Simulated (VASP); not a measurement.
# Mo8Se15 (a cell with a defect) in VASP: single point with PBE

Aim: the single point of Mo8Se15 (a cell with a defect) with PBE.

Program: VASP 6.6.1. These are calculated values, not measurements. Logs are shortened: lines on timing, memory, paths and dates and some standing lists are left out, and cuts for length are marked.

## Step 1: The cell of the first run

The cell holds a defect, 23 atoms: a = 6.590 Å, b = 6.590 Å, c = 12.928 Å, α = 90.00°, β = 90.00°, γ = 60.00°.

## Step 2: Single point, PBE

Contents of INCAR:

```
SYSTEM = Mo8Se15
ALGO = Normal
EDIFF = 1E-6
ENCUT = 520
GGA = PE
ISIF = 2
ISMEAR = 0
LASPH = .True.
LCHARG = .False.
LREAL = Auto
LWAVE = .False.
NBANDS = 118
NELM = 60
PREC = Accurate
SIGMA = 0.1
```

Contents of KPOINTS:

```
k-points
0
Gamma
  3 3 1
  0 0 0
```

Contents of POSCAR:

```
Mo8Se15
1.0
    3.2951700000      5.7074000000      0.0000000000
   -3.2951700000      5.7074000000      0.0000000000
    0.0000000000      0.0000000000     12.9281320000
Se Mo
15 8
Direct
    0.1665697330      0.1672449637      0.6220677512
    0.3329430318      0.3343271789      0.1194992440
    0.1657502408      0.1676539362      0.8805250441
    0.3366654414      0.3267821880      0.3759120034
    0.1665496534      0.6672552315      0.6219808863
    0.3330049393      0.8324644513      0.1194943709
    0.1665235763      0.6672771035      0.8803812492
    0.3366786464      0.8363348098      0.3759083679
    0.6665053544      0.1672588815      0.6220757183
    0.6669274182      0.1676433145      0.8805208672
    0.8335047240      0.3331238635      0.3779228121
    0.6665062134      0.6673240771      0.6220842269
    0.8347760500      0.8325342840      0.1195058188
    0.6669245270      0.6665202990      0.8805054744
    0.8271940500      0.8363177067      0.3759291752
    0.1580017764      0.1708709152      0.2482105690
    0.3332119680      0.3338835571      0.7513500017
    0.1669031751      0.6664528189      0.2481499261
    0.3332074320      0.8339630835      0.7513506205
    0.6712883207      0.1708601182      0.2482285917
    0.8332155859      0.3339260197      0.7510858491
    0.6713112379      0.6576212007      0.2482326913
    0.8331716148      0.8339636832      0.7513428081
```

Potentials or basis: VASP PAW PBE potentials, release 64 (Se, Mo_sv).

Run with:

```sh
cat potpaw_PBE.64/Se/POTCAR potpaw_PBE.64/Mo_sv/POTCAR > POTCAR
mpirun -np 1 vasp_std > vasp.out
```

OUTCAR:

```text
SYSTEM = Mo8Se15
   EDIFF = 1E-6
   ENCUT = 520
   GGA = PE
   ISIF = 2
   ISMEAR = 0
   LASPH = .True.
   LREAL = Auto
   NELM = 60
   PREC = Accurate

 ion  position               nearest neighbor table
   1  0.167  0.167  0.622-  21 2.53  17 2.53  19 2.53
   2  0.333  0.334  0.119-  18 2.52  20 2.55  16 2.55
   3  0.166  0.168  0.881-  21 2.53  19 2.53  17 2.53
   4  0.337  0.327  0.376-  16 2.53  20 2.53  18 2.55
   5  0.167  0.667  0.622-  23 2.53  19 2.53  17 2.53
   6  0.333  0.832  0.119-  18 2.52  22 2.55  16 2.55
   7  0.167  0.667  0.880-  23 2.53  19 2.53  17 2.53
   8  0.337  0.836  0.376-  16 2.53  22 2.53  18 2.55
   9  0.667  0.167  0.622-  21 2.53  23 2.53  17 2.53
  10  0.667  0.168  0.881-  21 2.53  23 2.53  17 2.53
  11  0.834  0.333  0.378-  20 2.50  22 2.50  16 2.50
  12  0.667  0.667  0.622-  21 2.53  23 2.53  19 2.53
  13  0.835  0.833  0.120-  18 2.52  20 2.55  22 2.55
  14  0.667  0.667  0.881-  21 2.53  23 2.53  19 2.53
  15  0.827  0.836  0.376-  20 2.53  22 2.53  18 2.55
  16  0.158  0.171  0.248-  11 2.50   8 2.53   4 2.53   2 2.55   6 2.55  20 3.21  22 3.21  18 3.30
                            18 3.30  22 3.38  20 3.38
  17  0.333  0.334  0.751-   7 2.53   9 2.53   1 2.53   3 2.53  10 2.53   5 2.53  19 3.29  23 3.29
                            21 3.30  21 3.30  23 3.30  19 3.30
  18  0.167  0.666  0.248-  13 2.52   6 2.52   2 2.52   8 2.55   4 2.55  15 2.55  16 3.30  20 3.30
                            22 3.30  22 3.30  20 3.30  16 3.30
  19  0.333  0.834  0.751-   7 2.53  12 2.53   1 2.53  14 2.53   3 2.53   5 2.53  17 3.29  23 3.29
                            21 3.30  21 3.30  23 3.30  17 3.30
  20  0.671  0.171  0.248-  11 2.50  15 2.53   4 2.53  13 2.55   2 2.55  16 3.21  22 3.21  18 3.30
                            18 3.30  22 3.38  16 3.38
  21  0.833  0.334  0.751-   1 2.53   9 2.53  12 2.53   3 2.53  14 2.53  10 2.53  17 3.30  19 3.30
                            23 3.30  23 3.30  19 3.30  17 3.30
  22  0.671  0.658  0.248-  11 2.50  15 2.53   8 2.53   6 2.55  13 2.55  16 3.21  20 3.21  18 3.30
                            18 3.30  20 3.38  16 3.38
  23  0.833  0.834  0.751-   7 2.53  12 2.53   9 2.53  14 2.53  10 2.53   5 2.53  17 3.29  19 3.29
                            21 3.30  21 3.30  19 3.30  17 3.30

  LATTYP: Found a hexagonal cell.
 ALAT       =     6.5903383896
 C/A-ratio  =     1.9616795430

  Lattice vectors:

 A1 = (   3.2951700000,  -5.7074000000,   0.0000000000)
 A2 = (   3.2951700000,   5.7074000000,   0.0000000000)
 A3 = (   0.0000000000,   0.0000000000,  12.9281320000)

Analysis of symmetry for initial positions (statically):
=====================================================================
 Subroutine PRICEL returns:
 Original cell was already a primitive cell.

 Routine SETGRP: Setting up the symmetry group for a
 hexagonal supercell.

 Subroutine GETGRP returns: Found  1 space group operations
[... 151 lines left out ...]
   NUPDOWN=      -1.0000    fix difference up-down
   EMIN   =  10.00;   EMAX   =-10.00  energy-range for DOS
   EFERMI =   0.00;   METHOD = LEGACY
   ISMEAR =     0;   SIGMA  =   0.10  broadening in eV -4-tet -1-fermi 0-gaus
   EFERMI_NEDOS =   21; number of points for ismear=-14 and -15
   IALGO  =     38    algorithm
   IMIX   =      4    mixing-type and parameters
     AMIX     =   0.40;   BMIX     =  1.00
     AMIX_MAG =   1.60;   BMIX_MAG =  1.00
  volume/ion in A,a.u.               =      21.14       142.68
  Fermi-wavevector in a.u.,A,eV,Ry     =   1.221513  2.308324 20.301161  1.492093
  Thomas-Fermi vector in A             =   2.356692
   LORBIT       =      0    0 simple, 1 ext, 2 COOP (PROOUT), +10 PAW based schemes
   GGA     = PE    functional components
   LHFCALC =     F    Hartree Fock is set to
   AEXX    =    0.0000 exact exchange contribution
   IVDW    =     0    specifies the selected vdW correction
   LEPSILON=     F    determine dielectric tensor
   LRPA    =     F    only Hartree local field effects (RPA)
 non-spin polarized calculation
 Gauss-broadening in eV      SIGMA  =   0.10
  energy-cutoff  :      520.00
  volume of cell :      486.27
 maximum number of plane-waves:     13093
 NGX is ok and might be reduce to    50
   NGX = 25   NGY = 25   NGZ = 49

 number of electron     201.9999994 magnetization

 Free energy of the ion-electron system (eV)
  ---------------------------------------------------
  ext. energy  EPLUGINS =         0.00000000
  ---------------------------------------------------
  free energy    TOTEN  =      -153.23238037 eV

  energy without entropy =     -153.22992484  energy(sigma->0) =     -153.23115260

 E-fermi :   6.1378     XC(G=0): -10.4248

 val. band max:        6.0051096500   @ k =   0.0000   0.0000   0.0000
 cond. band min:       6.2890569486   @ k =  -0.3333   0.3333   0.0000
 fundamental gap:      0.2839472986
 Fermi energy:         6.1377541630

 k-point     1 :       0.0000    0.0000    0.0000
  band No.  band energies     occupation
      1     -55.2691      2.00000
      2     -55.1980      2.00000
      3     -55.1760      2.00000
      4     -55.1733      2.00000
      5     -55.1731      2.00000
      6     -55.1708      2.00000
[... 569 lines left out ...]
    112       7.7410      0.00000
    113       7.7618      0.00000
 [bands above 113 left out]

------------------------ aborting loop because EDIFF is reached ----------------------------------------

  FORCE on cell =-STRESS in cart. coord.  units (eV):
  Direction    XX          YY          ZZ          XY          YZ          ZX
  --------------------------------------------------------------------------------------
  -------------------------------------------------------------------------------------
  Total        0.7198140      0.7064435      9.7072273     -0.0013192     -0.0058688      0.0290523
  in kB        2.3716410      2.3275881     31.9833442     -0.0043463     -0.0193364      0.0957215
  external PRESSURE =      12.2275244 kB  Pullay stress =       0.0000000 kB

 VOLUME and BASIS-vectors are now :
 -----------------------------------------------------------------------------
  energy-cutoff  :      520.00
  volume of cell :      486.27
      direct lattice vectors                 reciprocal lattice vectors
     3.295170000  5.707400000  0.000000000     0.151737240  0.087605565  0.000000000
    -3.295170000  5.707400000  0.000000000    -0.151737240  0.087605565  0.000000000
     0.000000000  0.000000000 12.928132000     0.000000000  0.000000000  0.077350695

 POSITION                                       TOTAL-FORCE (eV/Angst)
 -----------------------------------------------------------------------------------
     -0.00222      1.90521      8.04217        -0.002379      0.003429     -0.031235
     -0.00456      3.80838      1.54490         0.002144     -0.003013     -0.034521
     -0.00627      1.90287     11.38354         0.002640      0.001408      0.035321
      0.03257      3.78656      4.85984         0.000643      0.000977      0.034393
     -1.64991      4.75886      8.04105        -0.001083      0.002544     -0.034495
     -1.64580      6.65180      1.54484        -0.002117      0.001898     -0.033859
[... 15 lines left out ...]
      0.04511      7.58475      3.20918         0.005754     -0.003695     -0.015160
     -0.00261      9.51501      9.71346         0.000501     -0.001485     -0.002274
 -----------------------------------------------------------------------------------
    total drift:                               -0.004611      0.011088      0.012234

  FREE ENERGIE OF THE ION-ELECTRON SYSTEM (eV)
  ---------------------------------------------------
  free  energy   TOTEN  =      -153.2323803651 eV

  energy  without entropy=     -153.2299248435  energy(sigma->0) =     -153.23115260
```

Wall time 7.7 min (1 thread of Intel Xeon Platinum 8488C (Sapphire Rapids), shared host); peak memory 0.6 GiB.

What came out:

```yaml
Free_energy: -153.2324 eV
Pressure: 1.2 GPa
Largest_force: 0.037 eV/Å
Band_gap_on_the_k_mesh: 0.28 eV
```

Forces in eV/Å, atoms in the order of the input:
```
Se  -0.002  0.003 -0.031
Se   0.002 -0.003 -0.035
Se   0.003  0.001  0.035
Se   0.001  0.001  0.034
Se  -0.001  0.003 -0.034
Se  -0.002  0.002 -0.034
Se   0.001 -0.002  0.037
Se   0.002 -0.002  0.036
Se  -0.003  0.004 -0.031
Se  -0.002 -0.001  0.036
Se   0.002  0.001  0.034
Se  -0.001  0.002 -0.032
Se   0.000 -0.002 -0.035
Se   0.000 -0.001  0.037
Se   0.003  0.000  0.035
Mo  -0.006 -0.003 -0.015
Mo   0.001  0.000 -0.002
Mo  -0.002 -0.002  0.003
Mo   0.001  0.000 -0.003
Mo  -0.001  0.007 -0.015
Mo  -0.001 -0.002 -0.002
Mo   0.006 -0.004 -0.015
Mo   0.001 -0.001 -0.002
```

Caveat: the k points lie up to 0.49 Å⁻¹ apart; semilocal functionals underestimate gaps, and a narrow one can read as zero.
